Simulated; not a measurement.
**AgI: frozen-core PAW against all-electron methods**

```yaml
crystal:
  lattice:
    - [4.58000, 0.04580, 0.04580]
    - [0.04580, 4.58000, 0.04580]
    - [0.06000, 0.06000, 6.00000]
  atoms:
    - { symbol: Ag, position: [0.00000, 0.00000, 0.00000] }
    - { symbol: Ag, position: [0.50000, 0.50000, 0.00000] }
    - { symbol: I, position: [0.50000, 0.00000, 0.30000] }
    - { symbol: I, position: [0.00000, 0.50000, 0.70000] }
```

Atom numbers follow the list: Ag1, Ag2, I3, I4.

The cell is COD entry 1509387, as deposited and not checked against the literature; nothing was relaxed. The listed cell was then made from it by scaling, straining or moving an atom.

No spin–orbit coupling, which matters for the heavy atoms here.

All numbers are computed: DFT, PBEsol, PAW with the program's default frozen-core files, scalar-relativistic; DFT, PBEsol, all-electron PAW with datasets made for the crystal, scalar-relativistic; DFT, PBEsol, all-electron LAPW, scalar-relativistic.

For PAW: a Γ-centred 5×5×4 k mesh, Fermi–Dirac smearing of 0.01 eV, cutoff 420 eV, no spin polarisation; the PAW files were made with PBE, and the program remakes their frozen cores for this functional. The crystal-made all-electron datasets (AE datasets) take a cutoff of 240 eV at this cell. LAPW targets a basis error of 1 meV/atom. The runs share mesh, smearing and spin set-up. Plane-wave (PAW) pressures include the program's estimate of the Pulay term.

Stress and pressure are positive in compression.

The change that made this cell: equal xy, yz and zx engineering shear strains of +2 %.

```
              quantity     PAW  AE datasets    LAPW
        pressure (GPa)   -2.18        -2.17   -2.17
       stress xx (GPa)   -2.39        -2.39   -2.38
       stress zz (GPa)   -1.76        -1.75   -1.75
       stress yz (GPa)   -0.41        -0.41   -0.41
       stress xz (GPa)   -0.41        -0.41   -0.41
force on Ag1, y (eV/Å)  -0.053       -0.053  -0.053
 force on I3, z (eV/Å)  -0.470       -0.468  -0.468
         band gap (eV)   1.143        1.144   1.144
```

PAW's pressure differs from the LAPW value by about 0.01 GPa or less. Datasets made for the crystal and LAPW share parts of one code, so their agreement isn't an independent check.

Time and hardware: 3 timed runs behind this (inputs of 4 atoms) needed 9.2 to 48 s of wall time each, on one thread of Intel Xeon Platinum 8375C (Ice Lake). Launch command: `dft run input.yaml --threads 1 --pin off --max-ram 6144MiB --backend cpu --events-out ev --progress --plain --runs-dir out`. The hosts were shared, and the program was a development build.
